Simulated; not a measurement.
TiB2:

```
CELL_PARAMETERS angstrom
3.02920 0.00000 0.00000
-1.51460 2.62336 0.00000
0.00000 0.00000 3.22840
ATOMIC_POSITIONS crystal
Ti 0.00000 0.00000 0.00000
B 0.66667 0.33333 0.50000
B 0.33333 0.66667 0.50000
```

Program: an electronic-structure code. Alike in all runs: task band structure; potentials or basis all-electron LAPW, scalar-relativistic; no spin polarisation; cell as given; k mesh 10 × 10 × 8; smearing fermi-dirac 0.05 eV; basis error allowed 0.002 eV/atom.

Task: Order these runs on this cell by their pressure, lowest first.
A. level LDA; cutoff (eV) 285
B. level PBEsol; cutoff (eV) 282
C. level r2SCAN; cutoff (eV) 281

Result: A (-11.2 GPa), B (-5.1 GPa), C (-1.2 GPa).

Timing: 3 timed runs behind this (inputs of 3 atoms) took 4.3 to 5.2 s of wall time each, on 2 threads of Arm Neoverse V2. The hosts were shared, so the times are rough. The program was a development build.
